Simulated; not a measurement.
CdNi$_{3}$C: a fit and a missing row

CdNi$_{3}$C, Pm-3m, a = 3.862 Å. The structure is a Materials Project entry; whether it is the stable form wasn't checked. The program: PBE, PAW, 420 eV, Γ-centred 10×10×10 mesh on 5 atoms, Gaussian smearing 0.10 eV; no spin polarisation. Symmetry fixes shape and atoms, so the cell is only scaled; pressure is positive in compression.

```tsv
V (Å³/atom)	P (GPa)
10.139	31.97
10.484	21.79
10.830	13.24
11.176	6.05
11.521	0.00
11.867	-5.09
12.213	-9.37
12.673	?
```

Task: Take V0 = 11.521 Å³/atom, fit the third-order Birch–Murnaghan form to the other rows, and predict the missing pressure.

Result: With the Eulerian strain f = ½[(V0/V)^(2/3) − 1] and y = P/[3f(1 + 2f)^(5/2)], the form is the line y = B0 + 1.5 B0 (B0′ − 4) f. Rows (f, y): 0.04446, 193.7; 0.03245, 191.3; 0.02105, 189.1; 0.01024, 187.2; -0.00977, 182.4; -0.01907, 180.5. Means f = 0.01323, y = 187.37; Σ(Δf)² = 0.002987, ΣΔfΔy = 0.6235; the slope is their ratio. y = 184.6 + 208.7 f GPa, so B0 = 184.6 GPa and B0′ = 4 + 2 × (208.7)/(3 × 184.6) = 4.75. At V = 12.673, f = -0.03078, y = 178.18 and P = -14.04 GPa. The run gave -14.03 GPa, so the fit is 0.01 GPa too low, within the rms miss on the fitted rows (0.01 GPa). The form still works here, 22 % of the fitted range beyond its end.

Spin polarisation was left out, and a magnetic state may lie lower.

Wall times with 5 atoms in the input, where recorded: PBE single point (7 runs), 6.1 to 7.2 s each; PBE cell relaxation, 32 s. They ran on one thread (processor not recorded). Each time covers all that its run computed. The program was a development build.
